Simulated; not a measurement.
ZrGa$_{3}$: pressure against volume

ZrGa$_{3}$, I4/mmm, a = 3.917 Å, c = 9.180 Å. The structure is a COD entry; whether it is the stable form wasn't checked. The program: PBE, PAW, 420 eV, Γ-centred 14×14×14 mesh on 4 atoms, Gaussian smearing 0.10 eV; no spin polarisation. Shape and atoms are relaxed at each volume; pressure is positive in compression.

```tsv
V (Å³/atom)	P (GPa)
15.491	16.71
16.019	11.42
16.548	6.95
17.076	?
17.604	0.00
18.132	-2.69
18.660	-4.97
19.364	-7.45
```

Take V0 = 17.604 Å³/atom, fit the third-order Birch–Murnaghan form to the other rows, and predict the missing pressure.

With the Eulerian strain f = ½[(V0/V)^(2/3) − 1] and y = P/[3f(1 + 2f)^(5/2)], the form is the line y = B0 + 1.5 B0 (B0′ − 4) f. Rows (f, y): 0.04449, 101.2; 0.03246, 100.2; 0.02105, 99.3; -0.00975, 96.6; -0.01905, 95.8; -0.03078, 94.6. Means f = 0.006403, y = 97.950; Σ(Δf)² = 0.004635, ΣΔfΔy = 0.4033; the slope is their ratio. y = 97.39 + 87.00 f GPa, so B0 = 97.4 GPa and B0′ = 4 + 2 × (87.00)/(3 × 97.39) = 4.60. At V = 17.076, f = 0.01025, y = 98.28 and P = 3.18 GPa. The run gave 3.18 GPa, the same to the digits shown.

Wall-clock times with 4 atoms in the input, where recorded: PBE fixed-volume relaxation (7 runs), 84 s to 1.8 min each; PBE cell relaxation, 2.9 min. They ran on one thread of Arm Neoverse V2. This isn't a like-for-like benchmark. The hosts were shared, so the times are rough. The program was a development build.
